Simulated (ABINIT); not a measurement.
The system is CrB2.

```
Cr B
1.0
     2.97000    0.00000    0.00000
    -1.48500    2.57210    0.00000
     0.00000    0.00000    3.07000
Cr B
1 2
Cartesian
  0.0000 0.0000 0.0000
  1.4850 0.8574 1.5350
  0.0000 1.7147 1.5350
```

Alike in all runs: program ABINIT 10.8.3 (patched build); functional PBE; potentials or basis JTH PAW PBE v2.0; cutoff 626 eV; k mesh 8 × 8 × 7; occupations fermi-dirac, width 0.05 eV.

The same cell was started in several ways:

| start | free energy over the lowest (meV/atom) | net moment (μB) | site or absolute moments (μB) | gap |
| --- | --- | --- | --- | --- |
| collinear spin, ferromagnetic start of up to 5 μB | 0.0 | 1.19 | Cr +1.16; B -0.01 | none (metal or under the smearing width) |
| no spin polarisation | 27.0 | - | - | none (metal or under the smearing width) |
| collinear spin, ferromagnetic start of up to 3 μB | 0.0 | 1.19 | Cr +1.16; B -0.01 | none (metal or under the smearing width) |

Allowing spin polarisation gains 27 meV/atom. A still lower state may exist.

Caveats: the atomic spheres overlap; a cell with one magnetic atom can't hold antiferromagnetic order, which such compounds often take (some runs); the moment fell far below its start of 5 μB, so a state of higher moment may lie lower in energy (some runs).

Timing: 3 timed runs behind this (PBE single point; inputs of 3 atoms) needed 27 to 68 s of wall time each, on one thread of Intel Xeon Platinum 8488C (Sapphire Rapids). Launch command: `abinit run.abi > log 2>&1`. The hosts were shared, so the times are rough.
